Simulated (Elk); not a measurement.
A run of Elk 11.2.3 (patched build):

elk.in

```
tasks
  0
  33
  43
  53

xctype
  20

rgkmax
  8.0

gmaxvr
  14.0

lmaxapw
  9

lmaxo
  8

nrmtscf
  1.5

nempty
  8

epspot
  1e-06

epsengy
  1e-05

maxscl
  120

stype
  3

swidth
  0.001837466

tforce
  .true.

plot3d
  0 0 0
  1 0 0
  0 1 0
  0 0 1
  14 14 87

tshift
  .false.

sppath
  './'

avec
  7.17717615250 0.00000000000 0.00000000000
  -3.58858807637 6.21561687557 0.00000000000
  0.00000000000 0.00000000000 45.89766811491

atoms
  2
  'Se.in'
  4
  0.6666666667 0.3333333334 0.3087944664   0.000 0.000 0.000
  0.3333333333 0.6666666666 0.4362648221   0.000 0.000 0.000
  0.6666666667 0.3333333334 0.5637351779   0.000 0.000 0.000
  0.3333333333 0.6666666666 0.6912055336   0.000 0.000 0.000
  'Zr.in'
  2
  0.0000000000 0.0000000000 0.3725296443   0.000 0.000 0.000
  0.0000000000 0.0000000000 0.6274703557   0.000 0.000 0.000

ngridk
  6 6 1
```

Se.in

```
 'Se'                                       : spsymb
 'selenium'                                 : spname
  -34.0000                                  : spzn
   143935.2749                              : spmass
  0.342997E-06    2.2800    37.1314    500    : rminsp, rmt, rmaxsp, nrmt
  12                                        : nstsp
   1   0   1   2.00000  T                   : nsp, lsp, ksp, occsp, spcore
   2   0   1   2.00000  T
   2   1   1   2.00000  T
   2   1   2   4.00000  T
   3   0   1   2.00000  T
   3   1   1   2.00000  T
   3   1   2   4.00000  T
   3   2   2   4.00000  F
   3   2   3   6.00000  F
   4   0   1   2.00000  F
   4   1   1   2.00000  F
   4   1   2   2.00000  F
   1                                        : apword
    0.1500   0  F                           : apwe0, apwdm, apwve
   0                                        : nlx
   5                                        : nlorb
   0   2                                    : lorbl, lorbord
    0.1500   0  F                           : lorbe0, lorbdm, lorbve
    0.1500   1  F
   1   2                                    : lorbl, lorbord
    0.1500   0  F                           : lorbe0, lorbdm, lorbve
    0.1500   1  F
   2   2                                    : lorbl, lorbord
    0.1500   0  F                           : lorbe0, lorbdm, lorbve
    0.1500   1  F
   2   2                                    : lorbl, lorbord
    0.1500   0  F                           : lorbe0, lorbdm, lorbve
   -1.9444   0  T
   0   2                                    : lorbl, lorbord
    0.1500   0  F                           : lorbe0, lorbdm, lorbve
   -0.6402   0  T
```

Zr.in

```
 'Zr'                                       : spsymb
 'zirconium'                                : spname
  -40.0000                                  : spzn
   166291.1793                              : spmass
  0.316228E-06    2.4700    45.9575    600    : rminsp, rmt, rmaxsp, nrmt
  14                                        : nstsp
   1   0   1   2.00000  T                   : nsp, lsp, ksp, occsp, spcore
   2   0   1   2.00000  T
   2   1   1   2.00000  T
   2   1   2   4.00000  T
   3   0   1   2.00000  T
   3   1   1   2.00000  T
   3   1   2   4.00000  T
   3   2   2   4.00000  T
   3   2   3   6.00000  T
   4   0   1   2.00000  F
   4   1   1   2.00000  F
   4   1   2   4.00000  F
   4   2   2   2.00000  F
   5   0   1   2.00000  F
   1                                        : apword
    0.1500   0  F                           : apwe0, apwdm, apwve
   0                                        : nlx
   5                                        : nlorb
   0   2                                    : lorbl, lorbord
    0.1500   0  F                           : lorbe0, lorbdm, lorbve
    0.1500   1  F
   1   2                                    : lorbl, lorbord
    0.1500   0  F                           : lorbe0, lorbdm, lorbve
    0.1500   1  F
   2   2                                    : lorbl, lorbord
    0.1500   0  F                           : lorbe0, lorbdm, lorbve
    0.1500   1  F
   0   2                                    : lorbl, lorbord
    0.1500   0  F                           : lorbe0, lorbdm, lorbve
   -2.0002   0  T
   1   2                                    : lorbl, lorbord
    0.1500   0  F                           : lorbe0, lorbdm, lorbve
   -1.1708   0  T
```

Potentials or basis: APW+lo.

Run with:

```console
$ OMP_NUM_THREADS=8 elk
```

Hardware: 8 threads of Arm Neoverse V2, on a shared host.

**Question.** Estimate the wall time of this run.

**Answer.** Run time: 58 s on 8 threads of Arm Neoverse V2, on a shared host, peak memory 1.3 GiB. Counts: scf iterations 20, k points 7, basis 1451.
